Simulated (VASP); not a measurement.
Set up this calculation in VASP 6.6.1, as the native input.

* Task: single point
* Functional: PBEsol
* Potentials or basis: VASP PAW PBE potentials, release 64 (In_d, P)
* Cutoff: 350 eV
* k mesh: 2 × 2 × 2
* Occupations: gaussian, width 0.03 eV
* Spin: collinear spin, ferromagnetic start
* Starting moments: [0.0, 0.0, 0.0, 0.0, 0.0, 0.0, 0.0, 0.0, 0.0, 0.0, 0.0, 0.1, 0.1, 0.1, 0.0, 0.0, 0.0, 0.0, 0.0, 0.1, 0.0, 0.0, 0.0] μB
* Dq: -1
* Further INCAR settings: LREAL = Auto; ALGO = Normal; EDIFF = 1e-05; NBANDS = 122; NELECT = 204.0

The structure of In11P12 (a cell with a defect) lies in POSCAR:

```
In11P12
1.0
    0.0000000000      8.8030500000      8.8030500000
    5.8687000000      0.0000000000      5.8687000000
    5.8687000000      5.8687000000      0.0000000000
In P
11 12
Direct
    0.0000000000      0.0000000000      0.5000000000
    0.0000000000      0.5000000000      0.0000000000
    0.0000000000      0.5000000000      0.5000000000
    0.3333330000      0.0000000000      0.0000000000
    0.3333330000      0.0000000000      0.5000000000
    0.3333330000      0.5000000000      0.0000000000
    0.3333330000      0.5000000000      0.5000000000
    0.6666670000      0.0000000000      0.0000000000
    0.6666670000      0.0000000000      0.5000000000
    0.6666670000      0.5000000000      0.0000000000
    0.6666670000      0.5000000000      0.5000000000
    0.0833333333      0.1250000000      0.1250000000
    0.0833333333      0.1250000000      0.6250000000
    0.0833333333      0.6250000000      0.1250000000
    0.0833333333      0.6250000000      0.6250000000
    0.4166663333      0.1250000000      0.1250000000
    0.4166663333      0.1250000000      0.6250000000
    0.4166663333      0.6250000000      0.1250000000
    0.4166663333      0.6250000000      0.6250000000
    0.7500003333      0.1250000000      0.1250000000
    0.7500003333      0.1250000000      0.6250000000
    0.7500003333      0.6250000000      0.1250000000
    0.7500003333      0.6250000000      0.6250000000
```

One way to write it, as run:

INCAR

```
ALGO = Normal ; EDIFF = 1E-5
ENCUT = 350 ; GGA = PS
ISIF = 2 ; ISMEAR = 0
ISPIN = 2 ; KPAR = 2
LASPH = True ; LCHARG = False
LORBIT = 11 ; LREAL = Auto
LWAVE = False ; MAGMOM = 0 0 0 0 0 0 0 0 0 0 0 0.1 0.1 0.1 0 0 0 0 0 0.1 0 0 0
NBANDS = 122 ; NELECT = 204.0
NELM = 120 ; PREC = Accurate
SIGMA = 0.03
```

KPOINTS

```
k-points
0
Gamma
  2 2 2
```

Potentials or basis: VASP PAW PBE potentials, release 64 (In_d, P).

Run with:

```bash
$ cat potpaw_PBE.64/In_d/POTCAR potpaw_PBE.64/P/POTCAR > POTCAR
$ mpirun -np 4 vasp_std > vasp.out
```

Results of the run:

```json
{
  "Largest force": "0.540 eV/Å",
  "Band gap on the k mesh": "none (metal or under the smearing width)",
  "Net moment": "1.26 μB per cell",
  "Site moments": "In +0.01, +0.00, -0.00; P +0.17, -0.00, +0.03, +0.01, +0.00, +0.06 μB",
  "Valence electrons inside the program's atomic spheres": "In 11.51, 11.52; P 2.46, 2.52, 2.51, 2.47"
}
```

Caveat: the k mesh is coarse (spacing up to 0.46 Å⁻¹), so the values aren't converged; the cell is charged against a uniform background, so pressure and absolute levels hang on convention; the PAW data sets were made with another functional, which shifts forces and pressure a little.

Wall time 6.6 min on 4 MPI ranks on Intel(R) Xeon(R) Platinum 8375C CPU @ 2.90GHz (Ice Lake) (shared host), peak memory 0.54 GiB a rank.
